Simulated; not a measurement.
## NiI2: single point with PBE

Crystal: NiI2.

```
I Ni
1.0
     1.94600    1.12352    6.54467
    -1.94600    1.12352    6.54467
     0.00000   -2.24705    6.54467
I Ni
2 1
Direct
  0.75000 0.75000 0.75000
  0.25000 0.25000 0.25000
  0.00000 0.00000 0.00000
```

```yaml
Program: an electronic-structure code
Task: single point
Functional: PBE
Potentials_or_basis: built-in PAW
Cutoff: "420 eV (not typed: the program's choice for these potentials)"
k_mesh: 8 × 8 × 8
Occupations: gaussian, width 0.016 eV
Spin: collinear spin, ferromagnetic start
Starting_moments: "[0.0, 0.0, 1.0] μB"
```

| Property | Result |
| --- | --- |
| Pressure | -0.2 GPa |
| Largest force | 0.805 eV/Å |
| Band gap on the k mesh | none (metal or under the smearing width) |
| Net moment | 1.98 μB per cell |
| Absolute moment | 2.05 μB per cell |
| Site moments | I +0.23; Ni +1.28 μB |

Forces on the atoms (eV/Å):
```
I    0.000  0.000 -0.805
I    0.000  0.000  0.805
Ni   0.000  0.000  0.000
```

Stress tensor (GPa, compression positive):
```
 0.67  0.00  0.00
 0.00  0.67  0.00
 0.00  0.00 -1.87
```

Levels at points of the mesh, in eV from the Fermi level:
Spin up:
| k point | band 23 | band 24 | band 25 | band 26 | band 27 | band 28 | band 29 | band 30 | band 31 | band 32 |
| --- | --- | --- | --- | --- | --- | --- | --- | --- | --- | --- |
| (0.00, 0.00, 0.00) | -0.88 | -0.70 | -0.70 | -0.15 | -0.15 | 3.44 | 4.47 | 6.35 | 6.35 | 8.12 |
| (0.00, 0.00, -0.50) | -2.04 | -1.99 | -1.85 | -1.14 | -0.65 | 3.20 | 4.57 | 6.51 | 6.66 | 7.73 |
| (0.00, -0.50, -0.50) | -2.30 | -1.98 | -1.87 | -0.24 | -0.23 | 2.05 | 4.40 | 5.10 | 6.28 | 6.51 |
| (-0.50, -0.50, -0.50) | -1.91 | -0.91 | -0.91 | 0.03 | 0.03 | 4.79 | 4.85 | 6.66 | 6.66 | 7.67 |
Spin down:
| k point | band 21 | band 22 | band 23 | band 24 | band 25 | band 26 | band 27 | band 28 | band 29 | band 30 |
| --- | --- | --- | --- | --- | --- | --- | --- | --- | --- | --- |
| (0.00, 0.00, 0.00) | -1.32 | -1.32 | -0.64 | -0.45 | -0.45 | 0.86 | 0.86 | 3.63 | 4.58 | 6.49 |
| (0.00, 0.00, -0.50) | -2.44 | -1.84 | -1.42 | -1.12 | -1.11 | 0.39 | 0.54 | 3.49 | 4.73 | 6.68 |
| (0.00, -0.50, -0.50) | -2.25 | -2.13 | -1.45 | -1.12 | -1.12 | 0.85 | 0.96 | 2.29 | 4.52 | 5.32 |
| (-0.50, -0.50, -0.50) | -1.31 | -1.31 | -1.24 | -0.66 | -0.66 | 1.00 | 1.00 | 4.89 | 5.09 | 6.79 |

Run time: 31 s on 2 threads of Intel(R) Xeon(R) Processor @ 2.50GHz (Skylake/Cascade Lake), on a shared host, peak memory 0.59 GiB.

Caveat: semilocal functionals often make such compounds metallic where correlation or magnetic order opens a gap, which also shifts bond lengths. The run has no spin-orbit coupling, so splittings on I are missing.
